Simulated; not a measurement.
Input and command of a calculation (plane waves; scalar-relativistic PAW potentials unless the input names others):

```yaml
crystal:
  lattice:
    - [5.086, 0.0, 0.0]
    - [0.0, 5.119, 2.9495]
    - [0.0, -5.119, 2.9495]
  atoms:
    - { symbol: Cs, position: [0.75, 0.3142583837, 0.6811426837], spin: 2.0 }
    - { symbol: Cs, position: [0.25, 0.6811426837, 0.3142583837] }
    - { symbol: Cu, position: [0.0, 0.9974452794, 0.9974452794] }
    - { symbol: Cu, position: [0.5, 0.9974452794, 0.9974452794] }
    - { symbol: O, position: [0.75, 0.869383115, 0.1263252588] }
    - { symbol: O, position: [0.25, 0.1263252588, 0.869383115] }
basis:
  ecutwfc: 420
kpoints:
  mp_grid: { grid: [6, 6, 6] }
hamiltonian:
  xc: pbe
scf:
  occupations: { method: gaussian, width: 0.02 }
  max_iter: 75
output:
  forces: true
  eigenvalues: true
  stress: true
```

```bash
dft run input.yaml --threads 1 --pin off --max-ram 2560MiB --backend cpu --events-out ev --progress --plain --runs-dir out
```

**Question.** What is wrong with this input?

**Answer.** The program refuses it, because of a moment without spin polarisation (crystal.atoms[0].spin: not typed → 2.0). Without that key it is accepted.

Abridged log:
```
Error: inconsistent input (magnetization.spin_polarized): false but per-atom `spin:`, `per_species`, `initial_magnetization`, `magnetic_field`, or `spin_locking` is set
```